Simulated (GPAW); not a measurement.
CuI:

```xyz
4
Lattice="4.3100 0.0000 0.0000 -2.1550 3.7326 0.0000 0.0000 0.0000 7.0900" Properties=species:S:1:pos:R:3 pbc="T T T"
I     2.1550    1.2442    6.2747
I     0.0000    2.4884    2.7296
Cu    2.1550    1.2442    3.5450
Cu    0.0000    2.4884    0.0000
```

Measurements of this composition are mostly on another form, of space group No. 216.

Base run:

```yaml
Program: GPAW 26.7.0
Functional: PBEsol
Potentials_or_basis: PAW data sets generated in the run's folder for this functional
Cutoff: 600 eV
Basis: pw
k_mesh: 6 × 6 × 4
Occupations: fermi-dirac, width 0.05 eV
Spin: no spin polarisation
Hubbard_terms: Cu d U = 8 eV
```

Its results: band gap on the k mesh 2.15 eV, direct; pressure -0.9 GPa; largest force 0.166 eV/Å.

Problem. The run is repeated on the same cell with these changes: hubbard terms from Cu d U = 8 eV to Cu d U = 4 eV. What comes out?

Solution. Band gap on the k mesh 1.62 eV, direct; pressure -1.7 GPa; largest force 0.157 eV/Å.

Caveats: with these Cu and Au data sets, volumes or pressures lay over 1.5 % or 2 GPa off other programs in two to four cells of ten; spin-orbit coupling is left out, which moves the levels of the heavy elements.

Two timed runs behind this (PBEsol+U band structure; inputs of 4 atoms) took 3.6 min of wall time each, on one thread of Intel Xeon Platinum 8259CL (Skylake/Cascade Lake). The hosts were shared, so the times are rough.
